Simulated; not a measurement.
**TiCo3: how settings move the results**

This session on TiCo3 sets out to sweep the fraction of exact exchange in HSE06.

Program: an electronic-structure code. Level of theory: DFT PBE, scalar-relativistic, plane waves, PAW for the base; runs at other levels say so in their headings and inputs. These are calculated values, not measurements.

1 further run of the same task is left out (set aside as unsound or not needed).

**1. The structure to begin with**

The structure is cubic, space group Pm-3m (No. 221). The conventional cell has a = 3.614 Å, b = 3.614 Å, c = 3.614 Å, α = 90.00°, β = 90.00°, γ = 90.00°. Ti (site symmetry m-3m) has 12 Co at 2.56 Å as nearest neighbours. Co (site symmetry 4/mmm) has 4 Ti at 2.56 Å and 8 Co at 2.56 Å as nearest neighbours.

As a file:

```xyz
4
Lattice="3.6140 0.0000 0.0000 0.0000 3.6140 0.0000 0.0000 0.0000 3.6140" Properties=species:S:1:pos:R:3 pbc="T T T"
Ti    0.0000    0.0000    0.0000
Co    0.0000    1.8070    1.8070
Co    1.8070    0.0000    1.8070
Co    1.8070    1.8070    0.0000
```

Source of the structure: the Crystallography Open Database. It is taken as it stands there.

**2. The base run, which the others are set against**

input.yaml

```yaml
crystal:
  lattice:
    - [3.614, 0.0, 0.0]
    - [0.0, 3.614, 0.0]
    - [0.0, 0.0, 3.614]
  atoms:
    - { symbol: Ti, position: [0.0, 0.0, 0.0], spin: -0.43 }
    - { symbol: Co, position: [0.0, 0.5, 0.5], spin: 1.24 }
    - { symbol: Co, position: [0.5, 0.0, 0.5], spin: 1.24 }
    - { symbol: Co, position: [0.5, 0.5, 0.0], spin: 1.24 }
basis:
  ecutwfc: 420
kpoints:
  mp_grid: { grid: [12, 12, 12] }
hamiltonian:
  xc: pbe
scf:
  occupations: { method: gaussian, width: 0.1 }
output:
  forces: true
  stress: true
  eigenvalues: true
  populations: true
  write_density: true
  write_potential: true
  elf: true
  volumetric_format: npy
magnetization:
  spin_polarized: true
```

Its results, from an earlier run: -4469.7908 eV/atom at zero smearing, pressure -1.49 GPa, largest force 0.000 eV/Å, no gap on the mesh, site moments Ti -0.40, Co +1.12 (×3) μB, in 13 SCF cycles and 24 s.

**3. Fraction of exact exchange in HSE06 set to 0.05**

input.yaml

```yaml
crystal:
  lattice:
    - [3.614, 0.0, 0.0]
    - [0.0, 3.614, 0.0]
    - [0.0, 0.0, 3.614]
  atoms:
    - { symbol: Ti, position: [0.0, 0.0, 0.0], spin: -0.44 }
    - { symbol: Co, position: [0.0, 0.5, 0.5], spin: 1.23 }
    - { symbol: Co, position: [0.5, 0.0, 0.5], spin: 1.23 }
    - { symbol: Co, position: [0.5, 0.5, 0.0], spin: 1.23 }
basis:
  ecutwfc: 420
kpoints:
  mp_grid: { grid: [6, 6, 6] }
hamiltonian:
  xc: { preset: hse06, exx: 0.05 }
scf:
  occupations: { method: gaussian, width: 0.1 }
output:
  forces: true
  stress: true
  eigenvalues: true
  populations: true
magnetization:
  spin_polarized: true
```

The run is started by

```sh
> dft run input.yaml --threads 1 --pin off --max-ram 2560MiB --backend cpu --events-out ev --progress --plain --runs-dir out
```

Output, cut to the lines that bear on the results:

```text
Warning: output.stress: scf.convergence.dr2_threshold = 1e-7 eV (the SCF's general default) is looser than the 4e-10 eV advised for a printed stress (1e-10 eV for each atom of the cell: 4). What an SCF threshold leaves in a stress goes as its square root, and in the free energy as the [...]
Warning: output.stress: scf.exx.energy_threshold = 1e-6 eV is looser than the 4e-8 eV advised for a stress under a hybrid functional (1e-8 eV for each atom of the cell: 4). Every SCF of the exchange loop can meet its threshold on dr2 while the loop round them stops early: no threshold on [...]
Warning: RAYON_NUM_THREADS=1 ignored (pool sized by the plan → 1); use --threads N
[...]
Pseudopotentials: kind: paw
Pseudopotential: Ti, paw, valence charge 12, recommended cutoff 420 eV (normal), Ti.paw
Pseudopotential: Co, paw, valence charge 17, recommended cutoff 420 eV (normal), Co.paw
Functional definition: unnamed
[...]
Crystal: 4 atoms, lattice volume = 47.202 Å³
Basis set: ecut = 420 eV, 925 PW (Γ), exchange–correlation on 50×50×50 points (8 copies of the dense FFT grid, shifted against one another)
Bands: 41, of which v1, the nominal top of the filled ones, is band 32 counted from 1 (31 counted from 0)
Symmetry: 48 space group operations
Space group: Pm-3m (ITA 221), of the structure as read, at distance tolerance 3.6e-5 Å
Magnetic group: BNS 221.92 (UNI 1594), of the structure as read, at distance tolerance 3.6e-5 Å
k-points: 20 of 216
[...]
Starting moments: Σ|m| = 4.13 μB on 4 of 4 sites
[...]
SCF iter   1: F=—  HF=-17879.961389 eV  |F-HF|=—  |Δ(HF+E_count)|=         —  Δρ=6.19e-2 (↑3.17e-2 ↓6.19e-2)  dr2=5.51e0  dr2_m=1.85e-1  M=2.687 μB ∫|m|=3.217 μB  β_m=0.30  ethr=8.71e-3  ⟨swp⟩=2.5  Hψ=7765  notcnv=0
[...]
hybrid outer 2: dexx = +1.422e-7 eV, tail = 5.74e-9 eV, Δε = 1.17e-3 eV (about 3.75e-5 eV left of the loop's levels)
this state was not tested for a lower state beside it, because the functional holds exact exchange (a hybrid, or Hartree-Fock), whose exchange loop this test does not read (fock_operator); the stability check (scf.self_checks: high) cannot read this state: a pseudopotential is PAW: the [...]
hybrid SCF converged: 2 outer / 15 inner (+18 warm-up), last move |dexx| = 1.42e-7 eV, tail = 5.74e-9 eV
Magnetization: 2.7407 μB (32.8704 up, 30.1296 down)
Absolute magnetization: 4.6248 μB (∫|ρ↑−ρ↓|, with the PAW one-centre terms)
Spin contamination: 0.2998 ħ² per cell (⟨S²⟩ above its minimum at these occupations)
Per-site moments (μB) at R_I (Å): [(-0.5336364796564861, 1.0541371117233753), (1.2161782619038999, 1.0541371117233753), (1.2161782619038994, 1.0541371117233753), (1.2161782619038988, 1.0541371117233753)]
Free energy (F): -17877.463580 eV
Frozen-core exchange: fock
[...]
E sigma→0 (E₀):  -17877.455240 eV
Entropy (-TS):   -0.016678 eV (-4.170 meV/atom)
Fermi energy:    17.787773 eV
[...]
--- Forces (eV/Å), atoms counted from 1 ---
  atom   1  Ti    -0.00000000    -0.00000000    -0.00000000
  atom   2  Co     0.00000000     0.00000000    -0.00000000
  atom   3  Co     0.00000000    -0.00000000     0.00000000
  atom   4  Co     0.00000000    -0.00000000     0.00000000
[...]
--- Stress (GPa, compression-positive) ---
       -2.264194      -0.000000      -0.000000
        0.000000      -2.264194       0.000000
        0.000000       0.000000      -2.264194
  P = ⅓ Tr σ = -2.2642 GPa (-22.642 kbar)
--- Band table (eV; the first three rows and the last of 40) ---
[...]
--- Löwdin populations: 4 sites ---
  site symbol       q [e]    m [muB]
     0     Ti     11.8594    -0.7336
     1     Co     16.7889     1.2215
     2     Co     16.7889     1.2215
     3     Co     16.7889     1.2215
  spilling = 0.012284 (of n_electrons = 63.000000)
```

It took 2.9 min on 1 thread of Intel Xeon Platinum 8488C (Sapphire Rapids), shared host; peak memory 2.2 GiB.

Read-out: -4469.3638 eV/atom at zero smearing, pressure -2.26 GPa and no gap on the mesh. Site moments in spheres: Ti -0.53, Co +1.22 (×3) μB; cell moment 2.74 μB. The log warns that the count of filled bands differs between k-points; that the state wasn't tested for a lower one.

**4. Fraction of exact exchange in HSE06 set to 0.15**

Edit input.yaml of step 3 so:

```diff
@@ -15,3 +15,3 @@
 hamiltonian:
-  xc: { preset: hse06, exx: 0.05 }
+  xc: { preset: hse06, exx: 0.15 }
 scf:
```

The run is started by

```sh
> dft run input.yaml --threads 1 --pin off --max-ram 2560MiB --backend cpu --events-out ev --progress --plain --runs-dir out
```

Output, cut to the lines that bear on the results:

```text
Warning: output.stress: scf.convergence.dr2_threshold = 1e-7 eV (the SCF's general default) is looser than the 4e-10 eV advised for a printed stress (1e-10 eV for each atom of the cell: 4). What an SCF threshold leaves in a stress goes as its square root, and in the free energy as the [...]
Warning: output.stress: scf.exx.energy_threshold = 1e-6 eV is looser than the 4e-8 eV advised for a stress under a hybrid functional (1e-8 eV for each atom of the cell: 4). Every SCF of the exchange loop can meet its threshold on dr2 while the loop round them stops early: no threshold on [...]
Warning: RAYON_NUM_THREADS=1 ignored (pool sized by the plan → 1); use --threads N
[...]
[... 4 set-up lines as earlier in the session ...]
[...]
Crystal: 4 atoms, lattice volume = 47.202 Å³
Basis set: ecut = 420 eV, 925 PW (Γ), exchange–correlation on 50×50×50 points (8 copies of the dense FFT grid, shifted against one another)
[...]
Magnetization: 2.7445 μB (32.8723 up, 30.1277 down)
Absolute magnetization: 5.8436 μB (∫|ρ↑−ρ↓|, with the PAW one-centre terms)
Spin contamination: 0.8100 ħ² per cell (⟨S²⟩ above its minimum at these occupations)
Per-site moments (μB) at R_I (Å): [(-0.8508917198909798, 1.0541371117233753), (1.405348545472319, 1.0541371117233753), (1.4053485454723207, 1.0541371117233753), (1.4053485454723194, 1.0541371117233753)]
Free energy (F): -17874.321717 eV
Frozen-core exchange: fock
[...]
E sigma→0 (E₀):  -17874.316837 eV
Entropy (-TS):   -0.009760 eV (-2.440 meV/atom)
Fermi energy:    18.252817 eV
[...]
--- Forces (eV/Å), atoms counted from 1 ---
  atom   1  Ti    -0.00000000     0.00000000     0.00000000
  atom   2  Co     0.00000000     0.00000000     0.00000000
  atom   3  Co     0.00000000    -0.00000000     0.00000000
  atom   4  Co     0.00000000     0.00000000    -0.00000000
[...]
--- Stress (GPa, compression-positive) ---
        0.612556       0.000000       0.000000
       -0.000000       0.612556       0.000000
        0.000000       0.000000       0.612556
  P = ⅓ Tr σ = 0.6126 GPa (6.126 kbar)
--- Band table (eV; the first three rows and the last of 40) ---
[...]
--- Löwdin populations: 4 sites ---
  site symbol       q [e]    m [muB]
     0     Ti     11.8502    -1.1950
     1     Co     16.7727     1.4193
     2     Co     16.7727     1.4193
     3     Co     16.7727     1.4193
  spilling = 0.013200 (of n_electrons = 63.000000)
```

Wall time 3.3 min (1 thread of Intel Xeon Platinum 8488C (Sapphire Rapids), shared host); peak memory 2.2 GiB.

Result: -4468.5792 eV/atom at zero smearing, pressure 0.61 GPa and no gap on the mesh. Site moments in spheres: Ti -0.85, Co +1.41 (×3) μB; cell moment 2.74 μB. The log warns that the count of filled bands differs between k-points; that the state wasn't tested for a lower one.

**5. Fraction of exact exchange in HSE06: 0.25**

Edit input.yaml of step 4 so:

```diff
@@ -15,3 +15,3 @@
 hamiltonian:
-  xc: { preset: hse06, exx: 0.15 }
+  xc: { preset: hse06, exx: 0.25 }
 scf:
```

The run is started by

```sh
> dft run input.yaml --threads 1 --pin off --max-ram 2560MiB --backend cpu --events-out ev --progress --plain --runs-dir out
```

Output, cut to the lines that bear on the results:

```text
Warning: output.stress: scf.convergence.dr2_threshold = 1e-7 eV (the SCF's general default) is looser than the 4e-10 eV advised for a printed stress (1e-10 eV for each atom of the cell: 4). What an SCF threshold leaves in a stress goes as its square root, and in the free energy as the [...]
Warning: output.stress: scf.exx.energy_threshold = 1e-6 eV is looser than the 4e-8 eV advised for a stress under a hybrid functional (1e-8 eV for each atom of the cell: 4). Every SCF of the exchange loop can meet its threshold on dr2 while the loop round them stops early: no threshold on [...]
Warning: RAYON_NUM_THREADS=1 ignored (pool sized by the plan → 1); use --threads N
[...]
[... 4 set-up lines as earlier in the session ...]
[...]
Crystal: 4 atoms, lattice volume = 47.202 Å³
Basis set: ecut = 420 eV, 925 PW (Γ), exchange–correlation on 50×50×50 points (8 copies of the dense FFT grid, shifted against one another)
[...]
Magnetization: 2.7454 μB (32.8727 up, 30.1273 down)
Absolute magnetization: 6.2936 μB (∫|ρ↑−ρ↓|, with the PAW one-centre terms)
Spin contamination: 1.1864 ħ² per cell (⟨S²⟩ above its minimum at these occupations)
Per-site moments (μB) at R_I (Å): [(-0.9909630070879121, 1.0541371117233753), (1.479218756051403, 1.0541371117233753), (1.479218756051403, 1.0541371117233753), (1.479218756051404, 1.0541371117233753)]
Free energy (F): -17871.956040 eV
Frozen-core exchange: fock
[...]
E sigma→0 (E₀):  -17871.954341 eV
Entropy (-TS):   -0.003396 eV (-0.849 meV/atom)
Fermi energy:    18.304217 eV
[...]
--- Forces (eV/Å), atoms counted from 1 ---
  atom   1  Ti    -0.00000000    -0.00000000    -0.00000000
  atom   2  Co     0.00000000     0.00000000     0.00000000
  atom   3  Co     0.00000000    -0.00000000     0.00000000
  atom   4  Co     0.00000000    -0.00000000     0.00000000
[...]
--- Stress (GPa, compression-positive) ---
        6.108275       0.000000       0.000000
        0.000000       6.108275       0.000000
        0.000000       0.000000       6.108275
  P = ⅓ Tr σ = 6.1083 GPa (61.083 kbar)
--- Band table (eV; the first three rows and the last of 40) ---
[...]
--- Löwdin populations: 4 sites ---
  site symbol       q [e]    m [muB]
     0     Ti     11.8292    -1.3940
     1     Co     16.7681     1.5038
     2     Co     16.7681     1.5038
     3     Co     16.7681     1.5038
  spilling = 0.013752 (of n_electrons = 63.000000)
```

Wall time 3.4 min (1 thread of Intel Xeon Platinum 8488C (Sapphire Rapids), shared host); peak memory 2.1 GiB.

This run gives -4467.9886 eV/atom at zero smearing, pressure 6.11 GPa and no gap on the mesh. Site moments in spheres: Ti -0.99, Co +1.48 (×3) μB; cell moment 2.75 μB. The log warns that the count of filled bands differs between k-points; that the state wasn't tested for a lower one.

**6. Fraction of exact exchange in HSE06: 0.5**

Edit input.yaml of step 5 so:

```diff
@@ -15,3 +15,3 @@
 hamiltonian:
-  xc: { preset: hse06, exx: 0.25 }
+  xc: { preset: hse06, exx: 0.5 }
 scf:
```

The run is started by

```sh
> dft run input.yaml --threads 1 --pin off --max-ram 2560MiB --backend cpu --events-out ev --progress --plain --runs-dir out
```

Output, cut to the lines that bear on the results:

```text
Warning: output.stress: scf.convergence.dr2_threshold = 1e-7 eV (the SCF's general default) is looser than the 4e-10 eV advised for a printed stress (1e-10 eV for each atom of the cell: 4). What an SCF threshold leaves in a stress goes as its square root, and in the free energy as the [...]
Warning: output.stress: scf.exx.energy_threshold = 1e-6 eV is looser than the 4e-8 eV advised for a stress under a hybrid functional (1e-8 eV for each atom of the cell: 4). Every SCF of the exchange loop can meet its threshold on dr2 while the loop round them stops early: no threshold on [...]
Warning: RAYON_NUM_THREADS=1 ignored (pool sized by the plan → 1); use --threads N
[...]
[... 4 set-up lines as earlier in the session ...]
[...]
Crystal: 4 atoms, lattice volume = 47.202 Å³
Basis set: ecut = 420 eV, 925 PW (Γ), exchange–correlation on 50×50×50 points (8 copies of the dense FFT grid, shifted against one another)
[...]
Magnetization: 2.7407 μB (32.8704 up, 30.1296 down)
Absolute magnetization: 7.5006 μB (∫|ρ↑−ρ↓|, with the PAW one-centre terms)
Spin contamination: 1.9634 ħ² per cell (⟨S²⟩ above its minimum at these occupations)
Per-site moments (μB) at R_I (Å): [(-1.2490869501230923, 1.0541371117233753), (1.6614562639715038, 1.0541371117233753), (1.6614562639715027, 1.0541371117233753), (1.6614562639715027, 1.0541371117233753)]
Free energy (F): -17867.810301 eV
Frozen-core exchange: fock
[...]
E sigma→0 (E₀):  -17867.807013 eV
Entropy (-TS):   -0.006575 eV (-1.644 meV/atom)
Fermi energy:    18.216877 eV
[...]
--- Forces (eV/Å), atoms counted from 1 ---
  atom   1  Ti    -0.00000000     0.00000000     0.00000000
  atom   2  Co     0.00000000    -0.00000000    -0.00000000
  atom   3  Co     0.00000000    -0.00000000     0.00000000
  atom   4  Co     0.00000000    -0.00000000    -0.00000000
[...]
--- Stress (GPa, compression-positive) ---
       13.850837      -0.000000       0.000000
       -0.000000      13.850837       0.000000
        0.000000       0.000000      13.850837
  P = ⅓ Tr σ = 13.8508 GPa (138.508 kbar)
--- Band table (eV; the first three rows and the last of 40) ---
[...]
--- Löwdin populations: 4 sites ---
  site symbol       q [e]    m [muB]
     0     Ti     11.7621    -1.7673
     1     Co     16.7655     1.6853
     2     Co     16.7655     1.6853
     3     Co     16.7655     1.6853
  spilling = 0.014942 (of n_electrons = 63.000000)
```

Run time: 4.1 min. Hardware: 1 thread of Intel Xeon Platinum 8488C (Sapphire Rapids), shared host; peak memory 2.2 GiB.

Result: -4466.9518 eV/atom at zero smearing, pressure 13.85 GPa and no gap on the mesh. Site moments in spheres: Ti -1.25, Co +1.66 (×3) μB; cell moment 2.74 μB. The log warns that the count of filled bands differs between k-points; that the state wasn't tested for a lower one.

**7. Summary: the fraction of exact exchange in HSE06**

The atoms stay where they are; pressure is positive in compression. The moments by site are integrated in spheres around the atoms, sized by the neighbour distance.

```tsv
fraction of exact exchange in HSE06	gap on the mesh (eV)	pressure (GPa)	site moments (μB)	CPU time	time against the first
0.05	metal	-2.3	Ti -0.53, Co +1.22 (×3)	2.9 min	1
0.15	metal	0.6	Ti -0.85, Co +1.41 (×3)	3.3 min	1.1
0.25	metal	6.1	Ti -0.99, Co +1.48 (×3)	3.4 min	1.2
0.5	metal	13.9	Ti -1.25, Co +1.66 (×3)	4.1 min	1.4
```

CPU times come from a shared host, so they are rough.

**8. Results**

| quantity | value |
| --- | --- |
| gap on the mesh (eV) by fraction of exact exchange in HSE06 | 0.05: metal; 0.15: metal; 0.25: metal; 0.5: metal |

What this shows: No run finds a gap on its mesh. The largest site moment goes from 1.22 μB (0.05) to 1.66 μB (0.5). Other magnetic orders or occupations could lie lower; they were not searched in full.
